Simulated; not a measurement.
## KCl with a Cl vacancy: Gradients and hyperfine constants around a point defect

Defect: a Cl vacancy, neutral cell, 53 atoms; a supercell of KCl (rock salt type, Fm-3m) built from a structure deposited in the COD, with all atoms left at the host's positions.

```xyz
53
Lattice="0.0000 9.4394 9.4394 9.4394 0.0000 9.4394 9.4394 9.4394 0.0000" Properties=species:S:1:pos:R:3 pbc="T T T"
K     0.0000    0.0000    0.0000
K     3.1465    3.1465    0.0000
K     6.2929    6.2929    0.0000
K     3.1465    0.0000    3.1465
K     6.2929    3.1465    3.1465
K     9.4394    6.2929    3.1465
K     6.2929    0.0000    6.2929
K     9.4394    3.1465    6.2929
K    12.5859    6.2929    6.2929
K     0.0000    3.1465    3.1465
K     3.1465    6.2929    3.1465
K     6.2929    9.4394    3.1465
K     3.1465    3.1465    6.2929
K     6.2929    6.2929    6.2929
K     9.4394    9.4394    6.2929
K     6.2929    3.1465    9.4394
K     9.4394    6.2929    9.4394
K    12.5859    9.4394    9.4394
K     0.0000    6.2929    6.2929
K     3.1465    9.4394    6.2929
K     6.2929   12.5859    6.2929
K     3.1465    6.2929    9.4394
K     6.2929    9.4394    9.4394
K     9.4394   12.5859    9.4394
K     6.2929    6.2929   12.5859
K     9.4394    9.4394   12.5859
K    12.5859   12.5859   12.5859
Cl    6.2929    6.2929    3.1465
Cl    9.4394    9.4394    3.1465
Cl    6.2929    3.1465    6.2929
Cl    9.4394    6.2929    6.2929
Cl   12.5859    9.4394    6.2929
Cl    9.4394    3.1465    9.4394
Cl   12.5859    6.2929    9.4394
Cl   15.7323    9.4394    9.4394
Cl    3.1465    6.2929    6.2929
Cl    6.2929    9.4394    6.2929
Cl    9.4394   12.5859    6.2929
Cl    6.2929    6.2929    9.4394
Cl    9.4394    9.4394    9.4394
Cl   12.5859   12.5859    9.4394
Cl    9.4394    6.2929   12.5859
Cl   12.5859    9.4394   12.5859
Cl   15.7323   12.5859   12.5859
Cl    3.1465    9.4394    9.4394
Cl    6.2929   12.5859    9.4394
Cl    9.4394   15.7323    9.4394
Cl    6.2929    9.4394   12.5859
Cl    9.4394   12.5859   12.5859
Cl   12.5859   15.7323   12.5859
Cl    9.4394    9.4394   15.7323
Cl   12.5859   12.5859   15.7323
Cl   15.7323   15.7323   15.7323
```

Atom numbers follow the list; atoms alike are taken as one site, whose name carries the number of the first.

The vacancy sits at fractional position (0.1667, 0.1667, 0.1667).

The numbers come from a DFT calculation (PBE, plane waves and PAW, scalar-relativistic, collinear spin, 420 eV cutoff, Γ-centred 2×2×2 k-points, Fermi–Dirac smearing 0.01 eV). Start moments as typed (μB): 0 0.5 0 0.5 0.5 0 0 0 0 0.5 0.5 0 0.5 0 0 0 0 0 0 0 0 0 0 0 0 0 0 0 0 0 0 0 0 0 0 0 0 0 0 0 0 0 0 0 0 0 0 0 0 0 0 0 0 by atom.

Conventions: |V_zz| ≥ |V_yy| ≥ |V_xx|, η = (V_xx − V_yy)/V_zz, C_Q = eQV_zz/h.

Moments used: Q(39K) = 60.30 mb; Q(35Cl) = -81.12 mb.

A_iso = (2μ₀/3) g_e μB g_N μN ρ_s(0)/(2S h), the Fermi-contact part, from the all-electron spin density at the nucleus; none is given for heavy atoms that carry spin.

Problem. List the sites by distance from the defect with their parameters.

Solution. The cell carries 1 unpaired electron (S = 1/2).

```tsv
site	atoms alike	distance (Å)	to the next image (Å)	V_zz (10²¹ V/m²)	η	C_Q (MHz)	m (μB)	A_iso (MHz)
K2	6	3.15	11.34	0.73	0.00	1.07	0.02	21.4 (39K)
Cl28	12	4.45	8.90	0.14	0.13	-0.281	0.00	8.7 (35Cl)
K1	8	5.45	9.44	-0.017	0.00	-0.025	0.00	0.6 (39K)
Cl41	6	6.29	9.95	0.039	0.00	-0.077	0.00	2.0 (35Cl)
K6	12	7.04	7.04	-0.006	0.54	-0.009	0.00	0.6 (39K)
Cl31	8	7.71	7.71	<0.005	–	≈0	0.00	0.8 (35Cl)
K27	1	9.44	9.44	0.00	–	0	0.00	0.4 (39K)
```

In the pure host every site is cubic and has no gradient, so all of these come from the defect and its images; values under about 0.05 can also be numerical noise.

The defect repeats with the cell of 53 atoms, so it feels its images. K6, Cl31 and K27 lie about as near to a second image as to the first, so V_zz and η there (zeros too) aren't those beside a lone defect. With a gap of 0.4 eV on this mesh, small gradients can still move by 0.1 × 10²¹ V/m² or more as the k-mesh gets denser. The neighbours have not yet relaxed around the defect (largest force 0.017 eV/Å), so a real crystal will differ. Semilocal functionals spread defect spins too far and underestimate core polarisation.

A run of the calculation behind this (53 atoms in its input) took 2.3 min (wall time) on 4 threads of Arm Neoverse V2, with a peak memory of 7.6 GiB. Launch command: `dft run input.yaml --threads 4 --pin off --max-ram 10240MiB --backend cpu --events-out ev --progress --plain --runs-dir out`. The machine was shared, so the time is rough. The program was a development build.
